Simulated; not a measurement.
**Y₂HgO₄ — quadrupolar parameters**

The cell is a computed structure from the Materials Project (it need not be an observed phase).

Space group Fd-3m:1 (No. 227); a = 9.7187 Å.

| site | Wyckoff | site symmetry | x | y | z |
| --- | --- | --- | --- | --- | --- |
| Y | 16c | .-3m | 0.6250 | 0.6250 | 0.1250 |
| Hg | 8b | -43m | 0.2500 | 0.2500 | 0.7500 |
| O | 32e | .3m | 0.6398 | 0.8602 | 0.1398 |

One atom of each set is listed; the run and its k-mesh use a cell of 14 atoms with edges of 6.87, 6.87, 6.87 Å.

The numbers come from a DFT calculation (PBE, plane waves and PAW, scalar-relativistic, 420 eV cutoff, Γ-centred 4×4×4 k-points, Fermi–Dirac smearing 0.02 eV).

Conventions: |V_zz| ≥ |V_yy| ≥ |V_xx|, η = (V_xx − V_yy)/V_zz, C_Q = eQV_zz/h.

201Hg: I = 3/2, Q = 387.0 mb; ¹⁷O: I = 5/2, Q = -25.58 mb. Nuclear quadrupole moments: year-2017 set (Pyykkö).

```csv
site,atoms,first shell,V_zz (10²¹ V/m²),η,C_Q (MHz)
Y,4,6 O at 2.29 Å,-5.37,0.00,–
Hg,2,4 O at 2.35 Å,0.00,–,0
O,8,"3 Y at 2.29 Å, 1 Hg at 2.35 Å",6.90,0.00,-4.27
```

An axis of threefold or higher order runs through Y and O, so V_zz lies along it and η is zero. Hg sits on a cubic site, where every gradient vanishes.

Y has no stable isotope with a ground-state quadrupole moment in the table, so no C_Q is given.

Without spin–orbit coupling the gradients at and beside Hg can be off by some per cent, at some sites by more.

Hardware: 1 thread of Arm Neoverse V1 (aarch64; 8 cores open to the job, memory cap 2.5 GiB, no GPU), a shared host with a load of 0.4 a core. Wall time 15 s, CPU time 15 s, peak memory 0.62 GiB.
